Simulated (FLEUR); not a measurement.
Crystal: SnS2 (Berndtite-2T).

```
CELL_PARAMETERS angstrom
3.63900 0.00000 0.00000
-1.81950 3.15147 0.00000
0.00000 0.00000 5.86800
ATOMIC_POSITIONS crystal
Sn 0.00000 0.00000 0.00000
S 0.66667 0.33333 0.75000
S 0.33333 0.66667 0.25000
```

Base run:

| Item | Value |
| --- | --- |
| Program | FLEUR MaX-R8.1 (later development tree) |
| Functional | LDA |
| Potentials or basis | all-electron |
| Basis | FLAPW |
| Kmax | 4.8 1/bohr |
| k mesh | 8 × 8 × 5 |
| Occupations | fermi-dirac, width 0.05 eV |
| Spin | no spin polarisation |

Its results: band gap on the k mesh 1.28 eV, indirect (least direct gap 1.73 eV).

**Question.** The run is repeated on the same cell with these changes: functional from LDA to PBEsol. What comes out?

**Answer.** Band gap on the k mesh 1.37 eV, indirect (least direct gap 1.87 eV).

Caveats: spin-orbit coupling is left out, which moves the levels of the heavy elements.

A k mesh can miss the band edges.

Wall times with 3 atoms in the input: PBEsol band structure, 56 s on 4 MPI ranks of Intel Xeon Platinum 8488C (Sapphire Rapids); LDA band structure, 2.1 min on 4 MPI ranks of Intel Xeon at 2.5 GHz (Skylake/Cascade Lake). This isn't a like-for-like benchmark. The hosts were shared with other jobs.
